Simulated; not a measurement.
# LaSF (P4/nmm): equation of state

One table from this session's results is given with a row withheld; the runs are named, their logs left out.

Method: DFT HSE06, scalar-relativistic, plane waves, PAW.

### The system as given

Symmetry: P4/nmm, No. 129, tetragonal system. Conventional cell: a = 4.039 Å, b = 4.039 Å, c = 6.986 Å, α = 90.00°, β = 90.00°, γ = 90.00°. La (site symmetry 4mm) is surrounded by 4 F at 2.58 Å and 5 S at 2.93 to 2.98 Å. S (site symmetry 4mm) has 5 La at 2.93 to 2.98 Å as nearest neighbours. F (site symmetry -4m2) is surrounded by 4 La at 2.58 Å.

Coordinates:

```cif
data_structure
_symmetry_space_group_name_H-M 'P 1'
_symmetry_Int_Tables_number 1
_cell_length_a 4.0393
_cell_length_b 4.0393
_cell_length_c 6.9855
_cell_angle_alpha 90.000
_cell_angle_beta 90.000
_cell_angle_gamma 90.000
_cell_volume 113.98
loop_
_atom_site_label
_atom_site_type_symbol
_atom_site_fract_x
_atom_site_fract_y
_atom_site_fract_z
_atom_site_occupancy
La1 La 0.50000 0.00000 0.23065 1
La2 La 0.00000 0.50000 0.76935 1
S1 S 0.50000 0.00000 0.65002 1
S2 S 0.00000 0.50000 0.34998 1
F1 F 0.00000 0.00000 0.00000 1
F2 F 0.50000 0.50000 0.00000 1
```

This cell comes from an earlier session at HSE06: 18.996 Å³/atom at 0.00 GPa, on a 4×4×4 mesh.

Volume factors to run: 0.980, 1.020, 0.960, 1.040.

The first run:

input.yaml

```yaml
crystal:
  lattice:
    - [4.0121887817, 0.0, 0.0]
    - [0.0, 4.0121887817, 0.0]
    - [0.0, 0.0, 6.938645606]
  atoms:
    - { symbol: La, position: [0.5, 0.0, 0.2306538805] }
    - { symbol: La, position: [0.0, 0.5, 0.7693461195] }
    - { symbol: S, position: [0.5, 0.0, 0.6500205237] }
    - { symbol: S, position: [0.0, 0.5, 0.3499794763] }
    - { symbol: F, position: [0.0, 0.0, 0.0] }
    - { symbol: F, position: [0.5, 0.5, 0.0] }
basis:
  ecutwfc: 420
  ecutrho_ratio: 4
kpoints:
  mp_grid: { grid: [4, 4, 4] }
hamiltonian:
  xc: hse06
scf:
  occupations: { method: gaussian, width: 0.05 }
output:
  forces: true
  stress: true
  eigenvalues: true
relax:
  f_tol: 0.01
  max_steps: 40
  cell: { stress_tol: 0.1, fix: [volume] }
```

The run is started by

```console
dft run input.yaml --threads 4 --pin off --max-ram 8192MiB --backend cpu --events-out ev --progress --plain --runs-dir out
```

Steps of the session up to this table: Volume × 0.980; Scaling the volume by 1.020; At 0.960 of the relaxed volume; Volume × 1.040.

One table of the session follows, with a row left open; its other results are not shown here.

It belongs to the step «Energy and pressure against volume». 

```
volume (Å³/atom)  energy (meV/atom)  pressure (GPa)  gap (eV)
          18.236               9.91            4.35      2.28
          18.616                  ?               ?         ?
          18.996               0.00            0.00      2.37
          19.376               2.23           -1.85      2.41
          19.756               8.62           -3.52      2.44
```

Q: Estimate the row for volume (Å³/atom) = 18.616 from the others.

Worked estimate for «energy (meV/atom)». A straight line through the neighbours (18.236, 9.91) and (18.996, 0.00) gives 9.91 + (0.00 − 9.91) × (18.616 − 18.236) / (18.996 − 18.236) = 4.96; a parabola fitted to 3 rows on both sides gives 2.56.

As computed: energy (meV/atom): 2.38; pressure (GPa): 2.05; gap (eV): 2.33. In «energy (meV/atom)» the line misses by +2.58 and the parabola by +0.18.

Limits of these values: The program warned that the SCF threshold is loose for the stress of this hybrid run. Warnings in the runs' records: stress scf threshold loose, stress exchange threshold loose.

Wall times with 6 atoms in the input, where recorded: HSE06 fixed-volume relaxation (4 runs), 87 s to 2.5 min each; HSE06 single point, 7.2 min. They ran on 4 threads of Arm Neoverse V1. The times give a sense of scale, and aren't a controlled comparison. The hosts were shared with other jobs. The program was a development build.
